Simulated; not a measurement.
# TiNb (Cmmm): further runs

Runs on TiNb. Level: PBEsol. Tasks: single point.

Program: an electronic-structure code. These are calculated values, not measurements. Logs are shortened: lines on timing, memory, paths and dates and some standing lists are left out, and cuts for length are marked.

### Step 1. The crystal as given

Symmetry: Cmmm, No. 65, orthorhombic system. Conventional cell: a = 3.282 Å, b = 4.636 Å, c = 4.646 Å, α = 90.00°, β = 90.00°, γ = 90.00°. Nb (site symmetry mmm) has 4 Nb at 2.84 Å and 4 Ti at 2.84 Å as nearest neighbours. Ti (site symmetry mmm) has 4 Ti at 2.84 Å and 4 Nb at 2.84 Å as nearest neighbours.

The cell comes from a database or a generator and needn't be the stable form of this composition.

### Step 2. Single point, PBEsol, 16.61 Å³/atom (volume scaled by 0.94)

input.yaml reads:

```yaml
crystal:
  lattice:
    - [1.607505144, -2.2707251222, 0.0]
    - [1.607505144, 2.2707251222, 0.0]
    - [0.0, 0.0, 4.5511041341]
  atoms:
    - { symbol: Nb, position: [0.0, 0.0, 0.0] }
    - { symbol: Ti, position: [0.5, 0.5, 0.5] }
kpoints:
  mp_grid: { grid: [10, 10, 6] }
scf:
  occupations: { method: fermi_dirac, width: 0.05 }
hamiltonian:
  xc: pbesol
  pseudopotentials: { kind: all_electron, lapw: { basis_error: 0.0005 } }
output:
  forces: true
  stress: true
  eigenvalues: true
```

Potentials or basis: all-electron LAPW, scalar-relativistic.

Command:

```bash
> dft run input.yaml --threads 1 --pin off --max-ram 3072MiB --backend cpu --events-out ev --progress --plain --runs-dir out
```

Log:

```text
Warning: RAYON_NUM_THREADS=1 ignored (pool sized by the plan → 1); use --threads N
LAPW: plane waves up to 8.194 Å⁻¹, error target 5.0e-4 eV per atom; small_component_spin mean_spin; Ti in spheres of 1.391 Å, 12 of its electrons in bands, Dirac shells []; Nb in spheres of 1.391 Å, 29 of its electrons in bands, Dirac shells [] (how accurate: hamiltonian.pseudopotentials.lapw.basis_error, Limitations)
Engine: dft, aarch64-unknown-linux-gnu
Pseudopotentials: kind: all_electron
Pseudopotential: Nb, LAPW, valence charge 29, lapw/all_electron/scalar/gaussian/Nb, Koelling and Harmon's equation, gaussian nucleus
Pseudopotential: Ti, LAPW, valence charge 12, lapw/all_electron/scalar/gaussian/Ti, Koelling and Harmon's equation, gaussian nucleus
Functional definition: PBEsol
  exchange = pbesol_x
  correlation = pbesol_c
Crystal: 2 atoms, lattice volume = 33.225 Å³
Basis set: ecut = 255.79854304673523 eV, 299 PW (Γ), exchange–correlation at level 2
Bands: 25, of which v1, the nominal top of the filled ones, is band 21 counted from 1 (20 counted from 0)
Symmetry: 8 space group operations
Space group: Cmmm (ITA 65), of the structure as read, at distance tolerance 3.2e-5 Å
k-points: 124 of 600
Non-local potential: Nb, projectors of the file, none
Non-local potential: Ti, projectors of the file, none
Initial density: superposition of atomic densities (chi_scale 0.1, normalization cell, long waves kept (reshape's long-wave potential 0.00 eV rms))
Initial wavefunctions: plane waves of lowest kinetic energy (no species holds an atomic orbital)
Functional: x = pbesol(κ = 0.804, μ = 0.12345679012345678), c = pbesol(β = 0.046)
iter 1 solved again at ethr=1.21e-2 eV; its pass at ethr=1.00e-1 eV (dr2=4.97e0 eV) is discarded
SCF iter   1: F=—  HF=-127097.542935 eV  |F-HF|=—  |Δ(HF+E_count)|=         —  Δρ=6.80e-2  dr2=4.96e0  ethr=1.21e-2  ⟨swp⟩=2.0  Hψ=19136  notcnv=0
preconditioner: auto → Kerker (q_TF=auto, 2.826 Å⁻¹)  [metal: Δε(μ)=0.011 eV  Ē_g=4.009 eV  σ=0.050 eV  W_gap=0.05  n_scr=18 (ndim 8)  ℏωp=19.3 eV  f_vac=0.000  D(μ)=3.55/eV (n_scr^D=42)]
SCF iter   2: F=—  HF=-127097.188851 eV  |F-HF|=—  |Δ(HF+E_count)|=   3.54e-1  Δρ=5.40e-2  dr2=3.46e0  ethr=1.21e-2  ⟨swp⟩=2.5  Hψ=9128  notcnv=0  defer=1
SCF iter   3: F=—  HF=-127096.481526 eV  |F-HF|=—  |Δ(HF+E_count)|=   7.07e-1  Δρ=2.11e-2  dr2=3.56e-1  ethr=8.44e-3  ⟨swp⟩=2.0  Hψ=9053  notcnv=0
iter 4 solved again at ethr=5.61e-5 eV; its pass at ethr=8.68e-4 eV (dr2=2.30e-2 eV) is discarded
SCF iter   4: F=—  HF=-127096.421809 eV  |F-HF|=—  |Δ(HF+E_count)|=         —  Δρ=8.24e-3  dr2=2.30e-2  ethr=5.61e-5  ⟨swp⟩=2.0  Hψ=16319  notcnv=0
the basis was enlarged: its passes take 192.2 KiB over the memory plan, 1 of 1 planned eigensolver slots
SCF iter   5: F=—  HF=-127096.421049 eV  |F-HF|=—  |Δ(HF+E_count)|=   7.60e-4  Δρ=4.20e-3  dr2=1.62e-2  ethr=5.60e-5  ⟨swp⟩=2.0  Hψ=9574  notcnv=0
SCF iter   6: F=—  HF=-127096.419717 eV  |F-HF|=—  |Δ(HF+E_count)|=   1.33e-3  Δρ=1.23e-3  dr2=1.24e-3  ethr=3.94e-5  ⟨swp⟩=2.0  Hψ=9572  notcnv=0
SCF iter   7: F=—  HF=-127096.419587 eV  |F-HF|=—  |Δ(HF+E_count)|=   1.30e-4  Δρ=3.38e-4  dr2=6.03e-5  ethr=3.03e-6  ⟨swp⟩=2.0  Hψ=9574  notcnv=0
SCF iter   8: F=—  HF=-127096.419582 eV  |F-HF|=—  |Δ(HF+E_count)|=   5.20e-6  Δρ=2.00e-4  dr2=4.35e-5  ethr=1.47e-7  ⟨swp⟩=2.0  Hψ=9573  notcnv=0
SCF iter   9: F=—  HF=-127096.419578 eV  |F-HF|=—  |Δ(HF+E_count)|=   4.01e-6  Δρ=8.40e-5  dr2=7.55e-6  ethr=1.06e-7  ⟨swp⟩=2.0  Hψ=9574  notcnv=0
SCF iter  10: F=—  HF=-127096.419577 eV  |F-HF|=—  |Δ(HF+E_count)|=   7.28e-7  Δρ=2.48e-5  dr2=6.52e-7  ethr=1.84e-8  ⟨swp⟩=2.0  Hψ=9573  notcnv=0
SCF iter  11: F=-127096.419577 eV  HF=-127096.419577 eV  |F-HF|=7.20e-8  |Δ(HF+E_count)|=   5.83e-8  Δρ=7.33e-6  dr2=6.63e-8  ethr=1.59e-9  ⟨swp⟩=2.0  Hψ=9573  notcnv=0
SCF 1 converged in 11 iterations: F = -127096.419577 eV  dr2 = 6.63e-8
SCF converged after 11 iterations
Free energy (F): -127096.419577 eV
Harris-Foulkes:  -127096.419577 eV  (|F-HF|=7.20e-8)
Internal energy: -127096.392887 eV  (E = F + TS)
E sigma→0 (E₀):  -127096.406232 eV
Entropy (-TS):   -0.026689 eV (-13.345 meV/atom)
Fermi energy:    17.927626 eV
--- Per-component energies (eV) ---
  E_band       = -3844.774853
  E_kinetic    = 130902.928592
  E_xc         = -4305.587481
  E_electrostatic = -253693.733999  (all electrons and nuclei)
  E_smearing   = -0.026689  (= −TS)
  E_closure    = 0.000000  (closes the sum)
  E_atoms      = -127078.359287  (free atoms, spherical and without spin; not in F)
  Σ components = -127096.419577   (vs F -127096.419577, Δ=0.00e0)
  Basis errors (estimates in eV, not in F): energy 9.5e-5 per atom: plane waves 6.8e-5 (3.6e-5 summed), levels above the bands 2.2e-25, relativity 1.5e-8, radial functions 2.6e-5, core shells 2.8e-7; eigenvalues (radial functions only) 4.3e-7; not estimated: angular momenta, meshes, grids; target (lapw.basis_error) 5.0e-4; muffin-tin radii Ti 1.391 Å, Nb 1.391 Å
--- Forces (eV/Å), atoms counted from 1 ---
  atom   1  Nb    -0.00000000    -0.00000000     0.00000000
  atom   2  Ti     0.00000000     0.00000000     0.00000000
  max |Σ_I F_I| component: 1.85e-31 eV/Å
--- Stress (GPa, compression-positive) ---
        2.030222       0.000000      -0.000000
        0.000000       3.147622      -0.000000
       -0.000000      -0.000000       3.156753
  P = ⅓ Tr σ = 2.7782 GPa (27.782 kbar)
--- Band table (eV; the first three rows and the last of 124) ---
  k-point 0: bands = ["-324.0190", "-324.0109", "-324.0106", "-173.8789", "-173.8753", "-173.8651", "-173.8637", "-173.8569", "-38.1681", "-36.0945", "-14.6704", "-14.2973", "-14.1801", "-12.1207", "-11.6463", "-11.4045", "11.8633", "14.5245", "16.5896", "18.6686", "18.6786", "18.6934", "19.8684", "20.8251", "20.8922"]
  k-point 1: bands = ["-324.0190", "-324.0109", "-324.0106", "-173.8789", "-173.8753", "-173.8651", "-173.8637", "-173.8569", "-38.1667", "-36.0965", "-14.6399", "-14.2949", "-14.1801", "-12.1612", "-11.6503", "-11.4045", "12.1393", "14.5637", "16.6734", "18.5616", "18.6076", "18.9137", "19.2649", "20.7332", "20.8827"]
  k-point 2: bands = ["-324.0190", "-324.0109", "-324.0106", "-173.8789", "-173.8753", "-173.8651", "-173.8637", "-173.8569", "-38.1640", "-36.1006", "-14.5757", "-14.2899", "-14.1800", "-12.2452", "-11.6582", "-11.4044", "12.8862", "14.5005", "16.8835", "18.0717", "18.2581", "18.5996", "19.5876", "20.5173", "20.8653"]
  k-point 123: bands = ["-324.0190", "-324.0109", "-324.0106", "-173.8789", "-173.8753", "-173.8651", "-173.8637", "-173.8568", "-38.0230", "-35.8113", "-14.8510", "-14.5618", "-14.4141", "-12.8684", "-12.2590", "-11.9949", "14.7561", "15.6958", "16.3000", "17.0687", "18.7867", "19.1744", "19.7338", "20.0185", "22.2641"]
```

It took 36 s on 1 thread of Arm Neoverse V1, shared host; peak memory 0.53 GiB.

What came out:

- Free energy: -127096.4196 eV
- Pressure: 2.8 GPa
- Band gap on the k mesh: none (metal or under the smearing width)

### Step 3. Single point, PBEsol, 16.97 Å³/atom (volume scaled by 0.96)

Changes to input.yaml since step 2:

```diff
@@ -2,5 +2,5 @@
   lattice:
-    - [1.607505144, -2.2707251222, 0.0]
-    - [1.607505144, 2.2707251222, 0.0]
-    - [0.0, 0.0, 4.5511041341]
+    - [1.6188259757, -2.2867166711, 0.0]
+    - [1.6188259757, 2.2867166711, 0.0]
+    - [0.0, 0.0, 4.5831552192]
   atoms:
```

Potentials or basis: all-electron LAPW, scalar-relativistic.

Command:

```bash
> dft run input.yaml --threads 1 --pin off --max-ram 3072MiB --backend cpu --events-out ev --progress --plain --runs-dir out
```

Run time: 36 s. Hardware: 1 thread of Arm Neoverse V1, shared host; peak memory 0.53 GiB.

Results (log left out):

```yaml
Free_energy: -127096.4248 eV
Pressure: -0.4 GPa
Band_gap_on_the_k_mesh: none (metal or under the smearing width)
```

### Step 4. Single point, PBEsol, 17.32 Å³/atom (volume scaled by 0.98)

Changes to input.yaml since step 3:

```diff
@@ -2,5 +2,5 @@
   lattice:
-    - [1.6188259757, -2.2867166711, 0.0]
-    - [1.6188259757, 2.2867166711, 0.0]
-    - [0.0, 0.0, 4.5831552192]
+    - [1.6299906456, -2.3024876292, 0.0]
+    - [1.6299906456, 2.3024876292, 0.0]
+    - [0.0, 0.0, 4.614764185]
   atoms:
```

Command:

```bash
> dft run input.yaml --threads 1 --pin off --max-ram 3072MiB --backend cpu --events-out ev --progress --plain --runs-dir out
```

It took 39 s on 1 thread of Arm Neoverse V1, shared host; peak memory 0.52 GiB.

It converged, with:

- Free energy: -127096.4168 eV
- Pressure: -3.2 GPa
- Band gap on the k mesh: none (metal or under the smearing width)

### Step 5. Single point, PBEsol, 17.67 Å³/atom

Changes to input.yaml since step 4:

```diff
@@ -2,5 +2,5 @@
   lattice:
-    - [1.6299906456, -2.3024876292, 0.0]
-    - [1.6299906456, 2.3024876292, 0.0]
-    - [0.0, 0.0, 4.614764185]
+    - [1.64100443, -2.31804545, 0.0]
+    - [1.64100443, 2.31804545, 0.0]
+    - [0.0, 0.0, 4.64594597]
   atoms:
```

Command:

```bash
> dft run input.yaml --threads 1 --pin off --max-ram 3072MiB --backend cpu --events-out ev --progress --plain --runs-dir out
```

It took 37 s on 1 thread of Arm Neoverse V1, shared host; peak memory 0.53 GiB.

Results (log left out):

| Quantity | Value |
| --- | --- |
| Free energy | -127096.3967 eV |
| Pressure | -5.8 GPa |
| Band gap on the k mesh | none (metal or under the smearing width) |

### Step 6. Single point, PBEsol, 18.03 Å³/atom (volume scaled by 1.02)

Changes to input.yaml since step 5:

```diff
@@ -2,5 +2,5 @@
   lattice:
-    - [1.64100443, -2.31804545, 0.0]
-    - [1.64100443, 2.31804545, 0.0]
-    - [0.0, 0.0, 4.64594597]
+    - [1.6518723257, -2.3333971918, 0.0]
+    - [1.6518723257, 2.3333971918, 0.0]
+    - [0.0, 0.0, 4.6767147208]
   atoms:
```

Potentials or basis: all-electron LAPW, scalar-relativistic.

Command:

```bash
> dft run input.yaml --threads 1 --pin off --max-ram 3072MiB --backend cpu --events-out ev --progress --plain --runs-dir out
```

Run time: 35 s. Hardware: 1 thread of Arm Neoverse V1, shared host; peak memory 0.52 GiB.

Results (log left out):

* Free energy: -127096.3656 eV
* Pressure: -8.2 GPa
* Band gap on the k mesh: none (metal or under the smearing width)

### Step 7. Single point, PBEsol, 18.38 Å³/atom (volume scaled by 1.04)

Changes to input.yaml since step 6:

```diff
@@ -2,5 +2,5 @@
   lattice:
-    - [1.6518723257, -2.3333971918, 0.0]
-    - [1.6518723257, 2.3333971918, 0.0]
-    - [0.0, 0.0, 4.6767147208]
+    - [1.66259907, -2.3485495462, 0.0]
+    - [1.66259907, 2.3485495462, 0.0]
+    - [0.0, 0.0, 4.7070838491]
   atoms:
```

Command:

```bash
> dft run input.yaml --threads 1 --pin off --max-ram 3072MiB --backend cpu --events-out ev --progress --plain --runs-dir out
```

It took 37 s on 1 thread of Arm Neoverse V1, shared host; peak memory 0.52 GiB.

The run converged. Its results:

```yaml
Free_energy: -127096.3244 eV
Pressure: -10.4 GPa
Band_gap_on_the_k_mesh: none (metal or under the smearing width)
```

### Step 8. Single point, PBEsol, 18.73 Å³/atom (volume scaled by 1.06)

Changes to input.yaml since step 7:

```diff
@@ -2,5 +2,5 @@
   lattice:
-    - [1.66259907, -2.3485495462, 0.0]
-    - [1.66259907, 2.3485495462, 0.0]
-    - [0.0, 0.0, 4.7070838491]
+    - [1.6731891585, -2.3635088638, 0.0]
+    - [1.6731891585, 2.3635088638, 0.0]
+    - [0.0, 0.0, 4.7370660833]
   atoms:
```

Command:

```bash
> dft run input.yaml --threads 1 --pin off --max-ram 3072MiB --backend cpu --events-out ev --progress --plain --runs-dir out
```

Wall time 37 s (1 thread of Arm Neoverse V1, shared host); peak memory 0.52 GiB.

Results (log left out):

* Free energy: -127096.2741 eV
* Pressure: -12.4 GPa
* Band gap on the k mesh: none (metal or under the smearing width)

### Step 9. The reference run

An earlier run on the cell as given: functional PBEsol; potentials or basis all-electron LAPW, scalar-relativistic; cutoff 227 eV (chosen from the basis error); basis error allowed 0.001 eV/atom; k mesh 10 × 10 × 6; occupations fermi-dirac, width 0.05 eV; no spin polarisation.

- Pressure: -5.8 GPa
- Band gap on the k mesh: none (metal or under the smearing width)
- Loewdin charges: Nb -0.26; Ti +0.40 e
